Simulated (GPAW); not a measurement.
Set up this calculation in GPAW 26.7.0, as an ASE script.

* Task: relaxation of cell and atoms
* Functional: BLYP
* Dispersion: D3(BJ)
* Potentials or basis: PAW data sets generated in the run's folder for this functional
* Cutoff: 600 eV
* Basis: pw
* k mesh: 8 × 8 × 4
* Occupations: fermi-dirac, width 0.05 eV
* Spin: no spin polarisation
* Eigensolver: davidson
* Maxiter: 150
* Optimizer: LBFGS
* Fmax: 0.01 eV/Å
* Max steps: 100
* Convergence: density=1e-05 forces=0.0001

The structure of GaP lies in GaP.xyz:

```xyz
4
Lattice="3.8417188846 0.0000000000 0.0000000000 -1.9208594423 3.3270261483 0.0000000000 0.0000000000 0.0000000000 6.3329327300" Properties=species:S:1:pos:R:3 pbc="T T T"
Ga    -0.0000000002      2.2180174323      0.0003450815
Ga     1.9208594425      1.1090087160      3.1668114465
P     -0.0000000002      2.2180174323      2.3681717595
P      1.9208594425      1.1090087160      5.5346381245
```

Measurements of this composition are mostly on another form, of space group No. 216.

These files were run (other wordings do the same):

run.py

```python
from ase.calculators.mixing import SumCalculator
from ase.filters import FrechetCellFilter
from ase.io import read, write
from ase.optimize import LBFGS
from dftd3.ase import DFTD3
from gpaw import GPAW, PW, setup_paths

setup_paths.insert(0, '.')

atoms = read('GaP.xyz')

calc = GPAW(mode=PW(600),
            xc='BLYP',
            kpts={'size': (8, 8, 4), 'gamma': True},
            occupations={'name': 'fermi-dirac', 'width': 0.05},
            nbands=18,
            convergence={'density': 1e-05, 'forces': 0.0001},
            eigensolver='davidson',
            maxiter=150,
            txt='gpaw.txt')
atoms.calc = SumCalculator([calc, DFTD3(method='blyp', damping='d3bj')])
opt = LBFGS(FrechetCellFilter(atoms), trajectory='relax.traj', logfile='-')
done = opt.run(fmax=0.01, steps=100)
calc.write('gs.gpw')
write('result.traj', atoms)
print('Converged:', done)
print('Cell:', atoms.cell.cellpar().round(4))
print('Volume:', round(atoms.get_volume(), 4))
print(atoms.get_scaled_positions().round(5))
```

Potentials or basis: PAW data sets generated in the run's folder for this functional, pw.

Run with:

```sh
$ gpaw-setup -f BLYP Ga P
$ OMP_NUM_THREADS=1 python run.py
```

It gave:

| Quantity | Value |
| --- | --- |
| Relaxed volume | 20.67 Å³/atom |
| Relaxed cell | a = 3.867 Å, b = 3.867 Å, c = 6.384 Å, α = 90.00°, β = 90.00°, γ = 120.00° |
| Space group after relaxing (to 0.05 Å) | P6_3mc (No. 186) |
| Energy gained by relaxing | 2.5 meV/atom |
| Ionic steps | 5 |
| Pressure after relaxing | 0.0 GPa |
| Band gap on the k mesh | 1.39 eV, direct |
| Dispersion energy per atom | -0.691 eV |

Caveat: the data sets keep Ga 3d, Li 1s and Be 1s frozen, and some such compounds lay over 1.5 % in volume off other programs; the real-space grid changes only in steps as the cell moves.

Wall time 110 s on 1 thread of Arm Neoverse V2, with other jobs on the host, peak memory 0.25 GiB.
